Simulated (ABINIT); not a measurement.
Crystal: Te2Pd (Merenskyite).

```
Te Pd
1.0
     4.03650    0.00000    0.00000
    -2.01825    3.49571    0.00000
     0.00000    0.00000    5.12620
Te Pd
2 1
Direct
  0.66667 0.33333 0.75000
  0.33333 0.66667 0.25000
  0.00000 0.00000 0.00000
```

Base run:

| Item | Value |
| --- | --- |
| Program | ABINIT 10.8.3 (patched build) |
| Functional | AM05 |
| Potentials or basis | JTH PAW PBE v2.0 |
| Cutoff | 626 eV |
| k mesh | 8 × 8 × 5 |
| Occupations | fermi-dirac, width 0.05 eV |
| Spin | no spin polarisation |

Its results: band gap on the k mesh none (metal or under the smearing width); pressure 3.2 GPa; largest force 0.752 eV/Å.

**Question.** The run is repeated on the same cell with these changes: functional from AM05 to PW91. What comes out?

**Answer.** Band gap on the k mesh none (metal or under the smearing width); pressure 7.9 GPa; largest force 1.104 eV/Å.

PW91 binds less tightly than AM05, so the same cell stands under more pressure.

Caveats: the PAW data sets were made with another functional, which shifts forces and pressure a little; spin-orbit coupling is left out, which moves the levels of the heavy elements; the cell's inner coordinates are idealised or old, which leaves forces on the atoms.

Wall time of the runs with 3 atoms in the input: AM05 band structure, 3.8 min; PW91 band structure, 3.9 min. They ran on one thread of Arm Neoverse V2. Launch command: `abinit run.abi > log 2>&1`. Each time covers all that its run computed. The hosts were shared with other jobs.
